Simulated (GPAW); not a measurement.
# NbW (Cmmm) in GPAW: further runs

The runs below take NbW through band structure, with PBEsol.

All numbers are computed with GPAW 26.7.0; they aren't measurements. Logs are shortened: lines on timing, memory, paths and dates and some standing lists are left out, and cuts for length are marked. The log counts tension as positive stress, the text compression.

### Step 1. Starting point

Symmetry: Cmmm, No. 65, orthorhombic system. Conventional cell: a = 3.235 Å, b = 4.547 Å, c = 4.598 Å, α = 90.00°, β = 90.00°, γ = 90.00°. W (site symmetry mmm) is surrounded by 4 W at 2.79 Å and 4 Nb at 2.81 Å. Around Nb (site symmetry mmm) lie 4 Nb at 2.79 Å and 4 W at 2.81 Å.

The cell comes from a database or a generator and needn't be the stable form of this composition.

### Step 2. Band structure, PBEsol

File run.py:

```python
from ase import Atoms
from ase.dft.bandgap import bandgap
from ase.io import write
from ase.units import GPa
from gpaw import GPAW, PW, setup_paths

setup_paths.insert(0, '.')

atoms = Atoms(['W', 'Nb'],
              cell=[[1.61742925, -2.2736268592, 0.0],
                    [1.61742925, 2.2736268592, 0.0],
                    [0.0, 0.0, 4.5984946638]],
              scaled_positions=[[0.5, 0.5, 0.5],
                                [0.0, 0.0, 0.0]],
              pbc=True)

calc = GPAW(mode=PW(600),
            xc='PBEsol',
            kpts={'size': (10, 10, 6), 'gamma': True},
            occupations={'name': 'fermi-dirac', 'width': 0.05},
            nbands=26,
            convergence={'density': 1e-05, 'energy': 1e-05},
            maxiter=150,
            txt='gpaw.txt')
atoms.calc = calc
energy = atoms.get_potential_energy()
forces = atoms.get_forces()
stress = atoms.get_stress()
calc.write('gs.gpw')
write('result.traj', atoms)
print(f'Energy: {energy:.6f} eV')
print('Forces (eV/A):')
print(forces.round(4))
print('Stress (GPa):', (stress / GPa).round(3))
print('Fermi level:', round(calc.get_fermi_level(), 4), 'eV')
print(f'Gap: {bandgap(calc)[0]:.4f} eV, direct: {bandgap(calc, direct=True)[0]:.4f} eV')

path = atoms.cell.bandpath('GXSRAZGYX1A1TY,ZT', npoints=100, eps=1e-4)
bs_calc = calc.fixed_density(kpts=path, symmetry='off', nbands=38,
                             convergence={'bands': 'CBM+6.0', 'eigenstates': 1e-6}, txt='bands.txt')
bs = bs_calc.band_structure()
bs.write('bs.json')
print(f'Gap on the path: {bandgap(bs_calc)[0]:.4f} eV')
```

Potentials or basis: PAW data sets generated in the run's folder for this functional, pw.

Launch:

```console
gpaw-setup -f PBEsol Nb W
OMP_NUM_THREADS=1 python run.py
```

gpaw.txt:

```text
__  _  _
 | _ |_)|_||  |
 |__||  | ||/\| - 26.7.0

Input parameters:
  mode=PW(ecut=600.0),
  convergence={'density': 1e-05, 'energy': 1e-05},
  kpts=MonkhorstPack(size=(10, 10, 6), gamma=True),
  maxiter=150,
  nbands=26,
  occupations=Occupations(name='fermi-dirac', width=0.05),
  xc=XC(name='PBEsol')

Diagonalizing LCAO Hamiltonian
Converting LCAO to pw mode

           W

       Nb

Atoms  # Å, Bohr magnetons
|   | symbol |        x |        y |        z |    initial magnetic moments |
|---|--------|----------|----------|----------|-----------------------------|
| 0 |      W | 1.617429 | 0.000000 | 2.299247 | ( 0.0000,  0.0000,  0.0000) |
| 1 |     Nb | 0.000000 | 0.000000 | 0.000000 | ( 0.0000,  0.0000,  0.0000) |

Unit cell  # Å
| periodic |        x |         y |        z |  lengths |     angles |
|----------|----------|-----------|----------|----------|------------|
|      yes | 1.617429 | -2.273627 | 0.000000 | 2.790243 |  90.000000 |
|      yes | 1.617429 |  2.273627 | 0.000000 | 2.790243 |  90.000000 |
|      yes | 0.000000 |  0.000000 | 4.598495 | 4.598495 | 109.144873 |

Number of symmetries: 8
Symmetry operations  # r_c * U_cc + t_c -> r_c
|   | kind |            matrix            |
|---|------|------------------------------|
| 0 |  E   |  1, 0, 0,  0, 1, 0,  0, 0, 1 |
| 1 |  σ   |  1, 0, 0,  0, 1, 0,  0, 0,-1 |
| 2 |  σ   |  0, 1, 0,  1, 0, 0,  0, 0, 1 |
| 3 |  C2  |  0, 1, 0,  1, 0, 0,  0, 0,-1 |
| 4 |  σ   |  0,-1, 0, -1, 0, 0,  0, 0, 1 |
| 5 |  C2  |  0,-1, 0, -1, 0, 0,  0, 0,-1 |
| 6 |  C2  | -1, 0, 0,  0,-1, 0,  0, 0, 1 |
| 7 |  i   | -1, 0, 0,  0,-1, 0,  0, 0,-1 |

BZ-sampling:
  Number of BZ points: 600
  Number of IBZ points: 124

  Monkhorst-Pack size: [10, 10, 6]
  Monkhorst-Pack shift: [0.05, 0.05, 0.08333333333333333]

K-points  # in reciprocal-cell coordinates
|     |                                coordinates |     weight |
|-----|--------------------------------------------|------------|
|   0 | (  0.00000000,   0.00000000,   0.00000000) | 0.00166667 |
|   1 | (  0.00000000,   0.00000000,   0.16666667) | 0.00333333 |
|   2 | (  0.00000000,   0.00000000,   0.33333333) | 0.00333333 |
|   3 | (  0.00000000,   0.00000000,   0.50000000) | 0.00166667 |
|   4 | (  0.10000000,  -0.10000000,   0.00000000) | 0.00333333 |
|   5 | (  0.10000000,  -0.10000000,   0.16666667) | 0.00666667 |
|   6 | (  0.10000000,  -0.10000000,   0.33333333) | 0.00666667 |
|   7 | (  0.10000000,  -0.10000000,   0.50000000) | 0.00333333 |
|   8 | (  0.10000000,   0.00000000,   0.00000000) | 0.00666667 |
|   9 | (  0.10000000,   0.00000000,   0.16666667) | 0.01333333 |
| ... |                                            |            |
| 123 | (  0.50000000,   0.50000000,   0.50000000) | 0.00166667 |

Plane wave coefficients: 1151
Cutoff: 600.0 eV

Spin-components: 1 (collinear spins)
Bands:           26
Projectors:      12
Spin-degeneracy: 2
Datatype:        complex128

Parallelization:
  kpt:    1
  domain: 1
  band:   1

Density:
  Valence electrons: 27.0
  Components: 1
  Grid points: [16 16 27]
  Charge: 0.0  # |e|

Potential:
  Grid points: [16 16 27]

species:
  W:
    name:    Tungsten
    Z:       74.0
    valence: 14
    core:    60
    charge:  0.0  # [|e|]
    compensation charges:
      type: gauss
      rc: 0.40  # [Å]
      lmax: 2
    cutoffs:
      filter: 2.36  # [Å]
      core: 3.02  # [Å]
    projectors
    | kind |    occ | energy [eV] | rcut [Å] |
    |------|--------|-------------|----------|
    |   5s |  2.000 |     -78.864 |    1.344 |
    |   6s |  2.000 |      -5.730 |    1.344 |
    |   5p |  6.000 |     -43.252 |    1.355 |
    |   6p |  0.000 |      -1.338 |    1.355 |
    |   5d |  4.000 |      -4.526 |    1.228 |
    |    d |        |      22.686 |    1.228 |

    Using partial waves for W as LCAO basis

  Nb:
    name:    Niobium
    Z:       41.0
    valence: 13
    core:    28
    charge:  0.0  # [|e|]
    compensation charges:
      type: gauss
      rc: 0.40  # [Å]
      lmax: 2
    cutoffs:
      filter: 2.35  # [Å]
      core: 1.51  # [Å]
    projectors
    | kind |    occ | energy [eV] | rcut [Å] |
    |------|--------|-------------|----------|
    |   4s |  2.000 |     -58.318 |    1.323 |
    |   5s |  1.000 |      -4.011 |    1.323 |
    |   4p |  6.000 |     -34.497 |    1.323 |
    |   5p |  0.000 |      -1.086 |    1.323 |
    |   4d |  4.000 |      -3.056 |    1.244 |
    |    d |        |      24.155 |    1.244 |

    Using partial waves for Nb as LCAO basis

Reference energy: -542491.383172  # eV

eigensolver:
  PPCG
  Converge bands: occupied
  niter=2

density mixing:
  MSR1-Mixer
  Pratt-step length: 0.05
  Maximum mixing coefficient: 0.75
  Old densities: 10
  SVD Regularization: 0.005
  Good broyden scale: 1.0
  Trust region scale: 1.0
  Backstep threshold: 4.0
  History deletion threshold: 6.0
  Fourier metric: weight=20.0, sigma=0.015

occupation numbers:
  Fermi-Dirac:
    width: 0.0500  # eV

poisson solver:
  ecut: 4800.0  # eV

xc functional:
  name: PBEsol with 2 nearest neighbor stencil

convergence criteria:
- Maximum integral of absolute [dens]ity change: 1e-05 electrons / valence electron
- Maximum [total energy] change in last 3 cyles: 1e-05 eV / valence electron
- Maximum integral of absolute [eigenst]ate change: 4e-08 eV^2 / valence electron
maximum number of iterations: 150

SCF iterations
|iter     | |      energy | eigst |  dens |
|---------|-|-------------|-------|-------|
|iter:   1| |  -24.674515 | -0.01 |       |
|iter:   2| |  -24.377843 | -2.49 | -1.10 |
|iter:   3| |  -23.754366 | -1.82 | -1.15 |
|iter:   4| |  -23.582354 | -2.16 | -1.44 |
|iter:   5| |  -23.583305 | -4.09 | -2.04 |
|iter:   6| |  -23.583721 | -4.36 | -2.29 |
|iter:   7| |  -23.583720 | -6.35 | -3.43 |
|iter:   8| |  -23.583722c| -7.56c| -4.00 |
|iter:   9| |  -23.583722c| -7.95c| -4.73 |
|iter:  10| |  -23.583722c| -8.64c| -5.31c|

Converged in 10 steps
Energy contributions relative to reference atoms: (reference = -542491.383172)

Energy contributions:
  Kinetic:          -2.126460
  Coulomb:          -4.660993
  Zero:             -0.103218
  External:          0.000000
  Xc:              -16.686454
  Entropy:          -0.013194
  Spinorbit:         0.000000
  ----------------------------
  Free energy:     -23.590319
  Extrapolated:    -23.583722

dipole moment: (-11.859633, 0.000000, -16.858993)  # |e|*Ang

Fermi level: 12.386
Eigenvalues  # (at kpt = [0.000, 0.000, 0.000])
| band index |      eig [eV] | occ [0-2] |
|------------|---------------|-----------|
|          0 |       -60.812 |     2.000 |
|        ... |               |           |
|          5 |       -17.848 |     2.000 |
|          6 |       -17.308 |     2.000 |
|          7 |       -17.074 |     2.000 |
|          8 |         4.846 |     2.000 |
|          9 |         7.990 |     2.000 |
|         10 |        10.083 |     2.000 |
[... 8 lines left out ...]
|         19 |        18.968 |     0.000 |
|         20 |        24.250 |     0.000 |
|        ... |               |           |
|         25 |        34.956 |     0.000 |

No gap
No difference between direct/indirect transitions

Forces  # eV/Ang
|       x |       y |       z |
|---------|---------|---------|
| 0.00000 | 0.00000 | 0.00000 |  # W    0
| 0.00000 | 0.00000 | 0.00000 |  # Nb   1

Stress tensor  # eV/Ang^3
|        x |        y |        z |
|----------|----------|----------|
| 0.047700 | 0.000000 | 0.000000 |
| 0.000000 | 0.044726 | 0.000000 |
| 0.000000 | 0.000000 | 0.045737 |

# Writing to gs.gpw (mode='')
```

Wall time 67 s (1 thread of Arm Neoverse V2, shared host); peak memory 0.34 GiB.

What came out:

```yaml
Free_energy: -23.5903 eV
Pressure: -7.4 GPa
Band_gap_along_the_path: none (metal or under the smearing width)
```

Levels at the corners of the path, in eV from the Fermi level:
```
point  band 9  band 10  band 11  band 12  band 13  band 14  band 15  band 16  band 17  band 18
    Γ   -7.54    -4.40    -2.30    -0.06    -0.03     0.03     1.80     2.84     2.98     3.47
    X   -3.67    -3.54    -3.25    -2.25     0.20     2.88     3.09     3.45     3.94     4.62
    S   -3.76    -2.68    -2.11    -1.81    -0.95    -0.84     2.44     3.15     3.50     4.36
    R   -4.94    -4.26    -2.39    -2.00     1.48     2.27     3.00     3.01     3.83     4.15
    A   -2.51    -2.17    -2.10    -2.01    -1.90    -1.77     3.49     3.49     3.87     4.01
    Z   -6.08    -4.25    -1.70    -0.92    -0.87    -0.41     2.19     2.29     2.87     2.98
    Γ   -7.54    -4.40    -2.30    -0.06    -0.03     0.03     1.80     2.84     2.98     3.47
    Y   -4.68    -4.38    -4.29    -2.20     1.91     3.02     3.84     5.66     5.76     5.77
   X1   -3.67    -3.54    -3.25    -2.25     0.20     2.88     3.09     3.45     3.94     4.62
   A1   -2.51    -2.17    -2.10    -2.01    -1.90    -1.77     3.49     3.49     3.87     4.01
    T   -3.73    -3.13    -2.46    -2.22     0.15     0.72     0.83     1.82     5.96     6.57
    Y   -4.68    -4.38    -4.29    -2.20     1.91     3.02     3.84     5.66     5.76     5.77
    Z   -6.08    -4.25    -1.70    -0.92    -0.87    -0.41     2.19     2.29     2.87     2.98
    T   -3.73    -3.13    -2.46    -2.22     0.15     0.72     0.83     1.82     5.96     6.57
```

Caveat: spin-orbit coupling is left out, which moves the levels of the heavy elements.

### Step 3. Band structure, PBEsol, spin-orbit coupling, no magnetisation

run.py: that of step 2 with these lines changed.

```diff
@@ -1 +1,2 @@
+import numpy as np
 from ase import Atoms
@@ -5,2 +6,3 @@
 from gpaw import GPAW, PW, setup_paths
+from gpaw.spinorbit import soc_eigenstates
 
@@ -43 +45,7 @@
 print(f'Gap on the path: {bandgap(bs_calc)[0]:.4f} eV')
+
+soc = soc_eigenstates(bs_calc, theta=54.7, phi=45)
+np.savetxt('soc_bands.dat', soc.eigenvalues(), fmt='%.4f')
+mesh = soc_eigenstates('gs.gpw', theta=54.7, phi=45)
+np.savetxt('soc_mesh.dat', mesh.eigenvalues(), fmt='%.4f')
+print('Fermi level with spin-orbit coupling:', round(mesh.fermi_level, 4), 'eV')
```

Potentials or basis: PAW data sets generated in the run's folder for this functional, pw.

Launch:

```console
gpaw-setup -f PBEsol Nb W
OMP_NUM_THREADS=1 python run.py
```

Wall time 68 s (1 thread of Arm Neoverse V2, shared host); peak memory 0.43 GiB.

It converged, with:

```
Free energy             : -23.5903 eV
Pressure                : -7.4 GPa
Band gap along the path : none (metal or under the smearing width)
```

Stress tensor (GPa, compression positive):
```
-7.64  0.00  0.00
 0.00 -7.17  0.00
 0.00  0.00 -7.33
```

Levels at the corners of the path, in eV from the Fermi level:
| point | band 24 | band 25 | band 26 | band 27 | band 28 | band 29 |
| --- | --- | --- | --- | --- | --- | --- |
| Γ | -0.19 | -0.15 | -0.15 | 0.15 | 0.15 | 1.83 |
| X | -2.26 | 0.18 | 0.18 | 2.70 | 2.70 | 3.14 |
| S | -1.84 | -0.99 | -0.99 | -0.76 | -0.76 | 2.39 |
| R | -2.02 | 1.40 | 1.40 | 2.42 | 2.42 | 2.84 |
| A | -1.99 | -1.87 | -1.87 | -1.75 | -1.75 | 3.31 |
| Z | -0.94 | -0.94 | -0.94 | -0.41 | -0.41 | 2.08 |
| Γ | -0.19 | -0.15 | -0.15 | 0.15 | 0.15 | 1.83 |
| Y | -2.23 | 1.90 | 1.90 | 2.96 | 2.96 | 3.80 |
| X1 | -2.26 | 0.18 | 0.18 | 2.70 | 2.70 | 3.14 |
| A1 | -1.99 | -1.87 | -1.87 | -1.75 | -1.75 | 3.31 |
| T | -2.22 | 0.04 | 0.04 | 0.69 | 0.69 | 0.89 |
| Y | -2.23 | 1.90 | 1.90 | 2.96 | 2.96 | 3.80 |
| Z | -0.94 | -0.94 | -0.94 | -0.41 | -0.41 | 2.08 |
| T | -2.22 | 0.04 | 0.04 | 0.69 | 0.69 | 0.89 |

Caveat: spin-orbit coupling was added after a scalar SCF, so levels and gaps hold it while energy, forces, pressure and moments don't; this program's spin-orbit splittings come out too wide for heavy elements.
